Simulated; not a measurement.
A first try at a single point of Y2CN2O2, space group P6_3/mmc, using the program through its Python package.

Script `scf_y2cn2o2.py`:
```python
# -*- coding: utf-8 -*-
"""SCF run for Y2CN2O2."""

from collections import Counter

import dft
from ase import Atoms

atoms = Atoms(
    ["Y", "Y", "Y", "Y", "C", "C", "N", "N", "N", "N", "O", "O", "O", "O"],
    scaled_positions=[
        (2 / 3, 1 / 3, 0.411276),
        (1 / 3, 2 / 3, 0.911276),
        (2 / 3, 1 / 3, 0.088724),
        (1 / 3, 2 / 3, 0.588724),
        (0.0, 0.0, 0.25),
        (0.0, 0.0, 0.75),
        (0.0, 0.0, 0.674919),
        (0.0, 0.0, 0.174919),
        (0.0, 0.0, 0.825081),
        (0.0, 0.0, 0.325081),
        (2 / 3, 1 / 3, 0.948341),
        (1 / 3, 2 / 3, 0.051659),
        (1 / 3, 2 / 3, 0.448341),
        (2 / 3, 1 / 3, 0.551659),
    ],
    cell=[
        (3.698137, 0.0, 0.0),
        (-1.849068, 3.20268, 0.0),
        (0.0, 0.0, 16.337826),
    ],
    pbc=True,
)
xtal = dft.Crystal.from_ase(atoms)

# settings of the run
calc = (
    xtal.calculation()
    .occupations("Fixed")
    .kpoints(6, 6, 2)
    .functional(dft.Functional.LDA)
    .basis(41 * dft.Ry)
    .mixing("anderson", beta=0.005, ndim=1)
    .scf(max_iterations=75)
)
out = calc.run(threads=1)
report = out.report

print("%-22s %14.5f eV" % ("F = E - TS", report["free_energy_ev"]))
print("%-22s %14.5f eV" % ("E", report["internal_energy_ev"]))
print("%-22s %14.5f eV" % ("Harris-Foulkes", report["harris_foulkes_ev"]))
print("%-22s %14.5f eV" % ("Fermi level", report["fermi_energy_ev"]))

print("energy terms (eV)")
for term, value in report["components"].items():
    if abs(value) > 1e-9:
        print(f"  {term:26s} {value:16.5f}")

told = Counter((n["data"]["severity"], n["data"]["kind"]) for n in out.notices if n["event"] == "notice")
for (severity, kind), count in sorted(told.items()):
    print(f"{severity:8s} {kind} x{count}")
```

```console
$ python scf_y2cn2o2.py
Traceback (most recent call last):
  File "scf_y2cn2o2.py", line 46, in <module>
    out = calc.run(threads=1)
  ...
dft.NonConvergedError: did not converge after 75 iterations: dr2 = 9.78e-2 (threshold 1.00e-7), under the density mixer `anderson`; at k-index 0, counted from 0 in this SCF's own list of k-points, the highest band that the last eigensolve's fill by count filled, 7.176118 eV, and the lowest that it left empty, 10.823602 eV, lay 3.647e0 eV apart, the closest at any k-point: where those lie closer than the levels still move from one iteration to the next, and no symmetry of the run holds them equal, such a fill need not settle, and opposed starting moments at zero total moment, or else a narrow smearing, may settle it (`scf.occupations.method`, Limitations, in the input reference); raise `scf.max_iter`, which need not help a stalled SCF, or adjust the mixing (`scf.mixing`) or, under a smearing, its width (`scf.occupations.width`, in either direction: another width is another result); this SCF holds its density and magnetisation to the symmetry operations that it keeps, and cannot end on a state that breaks one of them: if the state sought breaks one, re-run with `crystal.symmetry.detect: false`, without `crystal.symmetry.time_reversal: true`, on a non-collinear deck whose state [...]
$ echo $?
1
```
(Library frames cut from the traceback.)

Find the fault and give the corrected script.

The fault: the mixing step is far too small. The correction:

```diff
--- before
+++ after
@@ -42,3 +42,2 @@
     .basis(41 * dft.Ry)
-    .mixing("anderson", beta=0.005, ndim=1)
     .scf(max_iterations=75)
```

After the fix:

```console
$ python scf_y2cn2o2.py
F = E - TS               -19206.29139 eV
E                        -19206.29139 eV
Harris-Foulkes           -19206.29139 eV
Fermi level                   7.02493 eV
energy terms (eV)
  e_band                           -512.44693
  e_kinetic                        2623.39214
  e_local                         -5756.59560
  e_nonlocal                        664.14933
  e_hartree                        2009.40603
  e_xc                            -1311.24219
  e_vxc                           -1591.15908
  e_paw                          -12143.91763
  e_vpaw                           -471.04964
  e_augmentation_tail                 0.00255
  e_ewald                         -5293.63789
  e_core_change                       2.15187
audit    band_cg_iterations x1
audit    loop_bands_changed x1
audit    preconditioner_resolved x1
```

Absolute energies stand on the zero of these potentials, so only differences at equal settings mean something. A total without «per atom» is that of the cell as typed. Spin is left out of this run. The energy terms are those on the plane-wave grid, with the one-centre PAW part apart; e_band, e_vxc and e_vpaw aren't summands of the total. The Fermi level of a run with fixed occupations marks the highest occupied state on its mesh, not mid-gap. An absolute Fermi energy rests on an arbitrary zero of the periodic potential and has no direct meaning. The structure comes from a database of computed cells and needn't be a stable or known phase. Levels are Kohn-Sham eigenvalues on this mesh, without spin-orbit coupling. The whole script took 10 s on 1 thread of Arm Neoverse V2 (shared host), peak memory 0.61 GiB.

(A comment or docstring line of the script was reworded after the run, the code is as it ran; lines on the test bed's own set-up are left out of the output.)
